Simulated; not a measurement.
# SnS2, space group P6_3mc: a band structure

With the program, Python API.

Run as a notebook:

**Cell 1**
```python
import dft as az
import matplotlib.pyplot as plt
import numpy as np
from pymatgen.core import Structure

lattice = az.Lattice.of(
    (3.675847, 0.0, 0.0),
    (-1.837923, 3.183377, 0.0),
    (0.0, 0.0, 12.338949),
)
sites = [
    ("Sn", (1 / 3, 2 / 3, 0.62501)),
    ("Sn", (2 / 3, 1 / 3, 0.12501)),
    ("S", (2 / 3, 1 / 3, 0.743404)),
    ("S", (1 / 3, 2 / 3, 0.243404)),
    ("S", (0.0, 0.0, 0.006588)),
    ("S", (0.0, 0.0, 0.506588)),
]
cell = az.Crystal(lattice=lattice)
for symbol, position in sites:
    cell = cell.atom(symbol, position)
```

**Cell 2**
```python
path = [
    ("G", (0.0, 0.0, 0.0)),
    ("M", (0.5, 0.0, 0.0)),
    ("K", (0.33333, 0.33333, 0.0)),
    ("G", (0.0, 0.0, 0.0)),
    ("A", (0.0, 0.0, 0.5)),
    ("L", (0.5, 0.0, 0.5)),
]
base = (
    cell.calculation()
    .occupations("Fixed")
    .functional("pbesol")
    .pseudopotentials("paw")
    .kpoints(12, 12, 2)
    .band_structure([point for _, point in path], intervals=10)
    .scf(extra_bands=10)
)
result = base.run(threads=1, pin="off")
r = result.report
```
Output:
```text
DeckWarning: basis.ecutwfc = 420 eV, auto-derived from the records' recommended cutoffs: set by Sn (normal level)
```

**Cell 3**
```python
sorted(key for key in r if key.endswith("_ev"))
```
Output:
```text
['band_edges_ev', 'eigenvalues_ev', 'energy_sigma0_ev', 'entropy_ts_ev', 'fermi_energy_ev',
 'free_energy_ev', 'gap_by_band_count_ev', 'harris_foulkes_ev', 'internal_energy_ev',
 'lagrangian_ev', 'lagrangian_sigma0_ev', 'loop_eigenvalues_ev', 'loop_fermi_energy_ev',
 'occupations_fermi_energy_ev', 'residual_norms_ev']
```

**Cell 4**
```python
type(result).__name__, type(r).__name__
```
Output:
```text
('RunOutcome', 'dict')
```

**Cell 5**
```python
print(f"free energy      {r['free_energy_ev']:.5f} eV")
print(f"per atom         {r['free_energy_ev'] / len(result.lattice.sites):.5f} eV")
print(f"SCF iterations   {r['n_iterations']}  (converged: {r['converged']})")
```
Output:
```text
free energy      -15441.65617 eV
per atom         -2573.60936 eV
SCF iterations   6  (converged: True)
```

**Cell 6**
```python
final = Structure(result.lattice.cell_ang, [s.symbol for s in result.lattice.sites], [s.position_frac for s in result.lattice.sites])
for index, (site, neighbours) in enumerate(zip(final, final.get_all_neighbors(5.5))):
    first = min(n.nn_distance for n in neighbours)
    shell = [n for n in neighbours if n.nn_distance < 1.2 * first]
    mean = sum(n.nn_distance for n in shell) / len(shell)
    print(f"atom {index} {site.specie.symbol}: {len(shell)} neighbours within 1.2 of the shortest distance, mean {mean:.3f} A")
```
Output:
```text
atom 0 Sn: 6 neighbours within 1.2 of the shortest distance, mean 2.577 A
atom 1 Sn: 6 neighbours within 1.2 of the shortest distance, mean 2.577 A
atom 2 S: 3 neighbours within 1.2 of the shortest distance, mean 2.576 A
atom 3 S: 3 neighbours within 1.2 of the shortest distance, mean 2.576 A
atom 4 S: 3 neighbours within 1.2 of the shortest distance, mean 2.577 A
atom 5 S: 3 neighbours within 1.2 of the shortest distance, mean 2.577 A
```

**Cell 7**
```python
bands = result.band_structure()
fermi = bands.fermi_energy_ev
print(f"zero of the bands: {fermi:.3f} eV, the Fermi level found on the SCF mesh")
reciprocal = 2 * np.pi * np.linalg.inv(result.lattice.cell_ang).T
steps = np.linalg.norm(np.diff(bands.kpoints_frac @ reciprocal, axis=0), axis=1)
distance = np.concatenate([[0], np.cumsum(steps)])
fig, ax = plt.subplots(figsize=(5, 4))
for channel, colour in zip(bands.channels, ("C0", "C3")):
    ax.plot(distance, channel.eigenvalues_ev - fermi, colour, lw=1)
ax.set_xticks(distance[::10], [label for label, _ in path])
ax.set(ylim=(-6, 6), ylabel="E - E_F (eV)", xlim=(0, distance[-1]))
ax.grid(axis="x")
fig.savefig("bands.png", dpi=100)
first = bands.channels[0].eigenvalues_ev - fermi
near = np.argsort(np.abs(first.mean(axis=0)))[:4]
for band in sorted(near):
    print(f"band {band + 1}: {first[:, band].min():.3f} to {first[:, band].max():.3f} eV")
```
Output:
```text
zero of the bands: 5.516 eV, the Fermi level found on the SCF mesh
band 23: -1.362 to -0.175 eV
band 24: -0.821 to -0.125 eV
band 25: -0.705 to -0.044 eV
band 26: -0.373 to 0.015 eV
```

Absolute energies stand on the zero of these potentials, so only differences at equal settings mean something. Semilocal gaps usually lie well under measured ones. With fixed filling the reported Fermi level is the top filled level among the k-points of the SCF. This cell is a computed structure, which may not be the phase found in nature. Levels are Kohn-Sham eigenvalues on this mesh, without spin-orbit coupling. Warnings are shown shortened and without file and line. It ran for 21 s on 1 thread of Intel(R) Xeon(R) Processor @ 2.30GHz, with other jobs on the host, peak memory 0.64 GiB.
